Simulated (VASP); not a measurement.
# TlBr: density of states

TlBr, Pm-3m (no. 221), 2 atoms in the cell. LDA; PAW potentials Tl_d, Br (LDA set).

What the run is for: density of states.

## Input

INCAR.step1:
```
GGA = CA
ISMEAR = 0
SIGMA = 0.03
LWAVE = False
LCHARG = True
NBANDS = 26
PREC = Accurate
LASPH = True
LREAL = False
ALGO = Normal
EDIFF = 1E-6
NELM = 120
GGA_COMPAT = False
ENCUT = 480
EFERMI = MIDGAP
```

INCAR.step2, as INCAR.step1 but for:
```
- ISMEAR = 0
- SIGMA = 0.03
- LCHARG = True
+ ISMEAR = -5
+ LCHARG = False
+ NEDOS = 4001
+ LORBIT = 11
+ EMIN = -13.9657
+ EMAX = 11.0343
+ ICHARG = 11
```

KPOINTS.step1:
```
k-points
0
Gamma
  6 6 6
```

KPOINTS.step2:
```
Automatic mesh
0
Gamma
  20 20 20
  0 0 0
```

POSCAR:
```
TlBr
1.0
    3.9800000000      0.0000000000      0.0000000000
    0.0000000000      3.9800000000      0.0000000000
    0.0000000000      0.0000000000      3.9800000000
Tl Br
1 1
Direct
    0.0000000000      0.0000000000      0.0000000000
    0.5000000000      0.5000000000      0.5000000000
```

Commands (each step's output is kept before the next begins):
```
cat potpaw_LDA.64/Tl_d/POTCAR potpaw_LDA.64/Br/POTCAR > POTCAR
cp INCAR.step1 INCAR
cp KPOINTS.step1 KPOINTS
mpirun -np 1 vasp_std > vasp.out
cp INCAR.step2 INCAR
cp KPOINTS.step2 KPOINTS
mpirun -np 1 vasp_std > vasp.out
```

## Result

- Gap on the mesh (eV): 1.647
- Fermi level (eV): 3.034

Limits: Spin-orbit coupling is off, though it shifts bands of the heavy elements by a tenth of an eV or more.

VASP 6.6.1 took 184 s on 1 core (Intel Xeon Platinum 8259CL @ 2.50GHz (Skylake/Cascade Lake)), a shared host.
